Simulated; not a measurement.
# ZrIr₃: settings compared

Input:

```yaml
crystal:
  lattice:
    - [3.90259808, 0.0, 0.0]
    - [0.0, 3.90259808, 0.0]
    - [0.0, 0.0, 3.90259808]
  atoms:
    - { symbol: Zr, position: [0.0, 0.0, 0.0] }
    - { symbol: Ir, position: [0.0, 0.5, 0.5] }
    - { symbol: Ir, position: [0.5, 0.0, 0.5] }
    - { symbol: Ir, position: [0.5, 0.5, 0.0] }
  symmetry: { tolerance: 0.0003 }
kpoints:
  mp_grid: { grid: [5, 5, 5], shift: [0, 0, 0] }
magnetization:
  spin_polarized: false
scf:
  occupations: { method: methfessel_paxton, width: 0.0946 }
hamiltonian:
  pseudopotentials: { kind: paw }
  xc: r2scan
basis:
  ecutwfc: 500
output:
  forces: true
  stress: true
  eigenvalues: true
```

Launch command:

```bash
dft run input.yaml --threads 1 --pin off --max-ram 2560MiB --backend cpu --events-out ev --progress --plain --runs-dir out
```

Origin of the cell: a database entry, scaled a little.

Output of this run (shortened):

```
Pseudopotentials: kind: paw
Pseudopotential: Zr, paw, valence charge 12, recommended cutoff 500 eV (meta_gga), Zr.paw
Pseudopotential: Ir, paw, valence charge 17, recommended cutoff 500 eV (meta_gga), Ir.paw
Functional definition: r2SCAN
  exchange = r2scan_x(k0 = k0, k1 = k1, a1 = a1)
  correlation = r2scan_c
Crystal: 4 atoms, lattice volume = 59.438 Å³
Basis set: ecut = 500 eV, 1503 PW (Γ), exchange–correlation on 120×120×120 points (64 copies of the dense FFT grid, shifted against one another)
Bands: 38, of which v1, the nominal top of the filled ones, is band 32 counted from 1 (31 counted from 0)
Symmetry: 48 space group operations
Space group: Pm-3m (ITA 221), of the structure as read, at distance tolerance 1.2e-3 Å
[… 7 lines left out …]
Initial density: superposition of atomic densities (neutral atoms: chi_scale 0, normalization atom), corrected by the library's trained network
Functional: x = r2scan, c = r2scan; τ floored in thin density (d = 2e-4 eV/Å³)
SCF iter   1: F=—  HF=-40044.319960 eV  Δρ=2.31e-2  dr2=4.82e-1  dr2_τ=2.13e-1  defer=1
SCF iter   2: F=—  HF=-40044.359617 eV  S|Δr|=    0.00e0  Δρ=7.53e-3  dr2=2.81e-2  dr2_τ=1.55e-2  defer=13
SCF iter   3: F=—  HF=-40044.363627 eV  S|Δr|=    0.00e0  Δρ=2.69e-3  dr2=1.76e-3  dr2_τ=1.71e-4  defer=3
SCF iter   4: F=—  HF=-40044.364303 eV  S|Δr|=    0.00e0  Δρ=3.25e-4  dr2=4.54e-5  dr2_τ=1.18e-5  defer=11
SCF iter   5: F=—  HF=-40044.364342 eV  S|Δr|=    0.00e0  Δρ=8.29e-5  dr2=3.52e-6  dr2_τ=4.56e-7  defer=11
SCF iter   6: F=—  HF=-40044.364346 eV  S|Δr|=    0.00e0  Δρ=1.71e-5  dr2=1.49e-7  dr2_τ=1.50e-8  defer=11
SCF iter   7: F=-40044.364346 eV  HF=-40044.364346 eV  S|Δr|=    0.00e0  Δρ=4.25e-6  dr2=9.64e-9  dr2_τ=7.01e-10
SCF 1 converged in 7 iterations: F = -40044.364346 eV  dr2 = 9.64e-9
SCF converged after 7 iterations
Stability not checked: this state was not tested for a lower state beside it, because cold or Methfessel-Paxton smearing, or corrected tetrahedra, fill the levels in a way that the test cannot read (fill_not_monotonic; […]
Free energy (F): -40044.364346 eV
Harris-Foulkes:  -40044.364346 eV  (|F-HF|=1.21e-8)
Internal energy: -40044.362784 eV  (E = F + TS)
E sigma→0 (E₀):  -40044.363955 eV
Entropy (-TS):   -0.001562 eV (-0.390 meV/atom)
Fermi energy:    23.285483 eV
--- Per-component energies (eV) ---
  E_band       = -370.382686
  E_kinetic    = 2214.138865
  E_local      = -3939.227910  (includes V_loc(G=0)·N_el)
  E_nonlocal   = 301.388403
  E_hartree    = 1499.286260
  E_xc         = -927.153760
  E_vxc        = -1219.347164  (∫ρ·V_xc dr)
  E_paw        = -30720.719125  (= ΣΔE_a)
  E_vpaw       = -801.049825  (= ΣTr[D̂ρ^β])
  E_aug_tail   = -0.000034  (compensation charges beyond the density's cutoff)
  E_vtau       = 75.144181  (kinetic-family band-sum trace: ∫τ·v_τ [+ j·A + Jᵃ·Aᵃ] dr)
  E_ewald      = -8470.960061
  E_core_change = -1.115422  (= ΣΔE_core)
  E_smearing   = -0.001562  (= −TS)
  Σ components = -40044.364346   (vs F -40044.364346, Δ=0.00e0)
--- Forces (eV/Å), atoms counted from 1 ---
  atom   1  Zr    -0.000000     0.000000    -0.000000
  atom   2  Ir     0.000000     0.000000     0.000000
  atom   3  Ir     0.000000    -0.000000     0.000000
  atom   4  Ir    -0.000000    -0.000000    -0.000000
  max |Σ_I F_I| component: 0.0 eV/Å
--- Stress (GPa, compression-positive) ---
       12.427524       0.000000       0.000000
        0.000000      12.427524       0.000000
        0.000000       0.000000      12.427524
  P = ⅓ Tr σ = 12.4275 GPa (124.275 kbar)
```

The same input was run again with these changes:

1. `basis.ecutrho_ratio` default → 9; `hamiltonian.pseudopotentials` { kind: paw } → { kind: paw, source: jth }
2. `basis.ecutwfc` 500 → "36.7 Ry"
3. `hamiltonian.pseudopotentials` { kind: paw } → { kind: paw, source: jth }; `basis.ecutwfc` 500 → "58.8 Ry"
4. `kpoints.mp_grid.shift` [0, 0, 0] → [0.5, 0.5, 0.5]

```tsv
run	end	SCF iterations	P (GPa)	max force component (eV/Å)	moment (μB)	ΔE(σ→0) (meV/atom)
base	converged	7	12.43	0.000	–	0
1	converged	9	12.99	0.000	–	–
2	converged	7	12.43	0.000	–	0.03
3	converged	9	12.90	0.000	–	–
4	converged	7	13.27	0.000	–	32.27
```

Energies are compared only where functional, datasets, charge and starting cell are the same.

Caveats of the base run: no moments, though an odd count or open d shells may carry them; no spin-orbit coupling, though heavy elements are present; the k mesh is coarse if the cell is a metal.

Run 1: the cutoff lies below the datasets' advice.
Run 2: the cutoff lies below the datasets' advice.
Run 3: the cutoff lies below the datasets' advice.

The base run ran for 1.9 s on 1 thread of Intel(R) Xeon(R) 6975P-C (Granite Rapids), with other jobs on the host, peak memory 0.47 GiB, from the program's own first density.
